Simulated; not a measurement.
## Nb$_{3}$Ru: what symmetry allows forces and stress to be

```
Nb Ru
1.0
    -0.18208    2.99968    3.29054
     2.99968   -0.18208    3.29054
     2.95579    2.95579   -0.13819
Nb Ru
3 1
Direct
  0.23906 0.23906 0.28062
  0.73529 0.73529 0.74035
  0.51406 0.51406 0.51975
  0.01159 0.01159 0.95928
```

Method: DFT PBE, scalar-relativistic, plane waves, PAW.

Settings: cutoff 420 eV, Γ-centred mesh 10×10×10 on the computed 4-atom cell, Gaussian smearing of 0.10 eV; no spin polarisation.

This distorted cell has space group Cm, with 2 operations.

Problem. Without a calculation: in which directions can each atom feel a force?

Solution. A force must be left unchanged by every operation that keeps its atom in place, so it lies in the space that those operations leave fixed. Atoms that the group maps onto each other feel forces of one size.
| atom | site symmetry | operations at the site | equivalent to atom | allowed force (Cartesian) |
| --- | --- | --- | --- | --- |
| Nb1 | m | 2 | 1 | in the plane normal to (0.71, -0.71, 0.00) |
| Nb2 | m | 2 | 2 | in the plane normal to (0.71, -0.71, 0.00) |
| Nb3 | m | 2 | 3 | in the plane normal to (0.71, -0.71, 0.00) |
| Ru4 | m | 2 | 4 | in the plane normal to (0.71, -0.71, 0.00) |

That leaves 8 independent force components of 12, tied by 2 conditions that the forces sum to zero, so 6 remain. A relaxation in this cell that keeps the symmetry moves the atoms in these directions alone.

Problem. And the stress tensor?

Solution. It must be invariant under the point group, which leaves 4 independent components: xx = yy, yz = xz.

Problem. Do the computed values obey this?

Solution. Yes. Forces (eV/Å):
```
Nb1 -0.988 -0.988  1.540
Nb2  1.934  1.934  2.157
Nb3 -2.367 -2.367 -2.412
Ru4  1.422  1.422 -1.286
```

Stress (GPa, compression positive, xx yy zz yz xz xy): 28.94 28.94 9.27 4.57 4.57 5.65. The program imposes the same operations on density, forces and stress, so this confirms the analysis and is no independent test of the calculation.

The PBE single point behind this (4 atoms in its input) took 1.9 min of wall time on one thread (processor not recorded). The command was `dft run input.yaml --threads 1 --pin off --max-ram 1331MiB --backend cpu --events-out ev --progress --plain --runs-dir out`. The program was a development build.
